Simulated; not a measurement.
Input of a run:

Contents of input.yaml:

```yaml
crystal:
  lattice:
    - [2.8124553515, 0.0, 0.0]
    - [-1.4062276757, 2.4356577814, 0.0]
    - [0.0, 0.0, 4.86685]
  atoms:
    - { symbol: Al, position: [0.3333333333, 0.6666666667, 0.25] }
    - { symbol: Al, position: [0.6666666667, 0.3333333333, 0.75] }
hamiltonian:
  xc: pbesol
  pseudopotentials: { kind: paw }
kpoints:
  mp_grid: { grid: [11, 11, 6] }
scf:
  occupations: { method: fermi_dirac, width: 0.05 }
output:
  forces: true
  stress: true
  eigenvalues: true
relax:
  f_tol: 0.01
  max_steps: 40
  cell: { stress_tol: 0.05, p_target: 20.0 }
```

Potentials or basis: built-in PAW.

Command:

```sh
$ dft run input.yaml --threads 2 --pin off --max-ram 5632MiB --backend cpu --events-out ev --progress --plain --runs-dir out
```

Predict the space group after relaxing (to 0.05 Å).

P6_3/mmc (No. 194).

Predict the relaxed volume.

13.73 Å³/atom.

Estimate the relaxed cell.

a = 2.681 Å, b = 2.681 Å, c = 4.412 Å, α = 90.00°, β = 90.00°, γ = 120.00°.

Predict the band gap on the k mesh.

none (metal or under the smearing width).

Step by step:
```
step  energy change (eV)  largest force (eV/Å)  volume (Å³)
   1              0.0000                0.0000        33.34
   2              0.0803                0.0000        29.53
   3              0.2966                0.0000        27.14
   4              0.2506                0.0000        27.49
   5              0.2533                0.0000        27.47
   6              0.2540                0.0000        27.47
   7              0.2556                0.0000        27.46
   8              0.2556                0.0000        27.46
```

Caveat: the volume moved by over 15 %; the plane-wave basis is chosen anew once the cell has moved, so the energies of steps on either side of that aren't comparable; the PAW data sets come from PBE, with cores solved anew for the run's functional, which leaves a small shift of forces and pressure.

Timing: the PBEsol cell relaxation behind this (2 atoms in its input) needed 4.9 s (wall time) on 2 threads of Intel Xeon at 2.7 GHz, with a peak memory of 0.33 GiB. The host was shared, so the time is rough. The program was a development build.
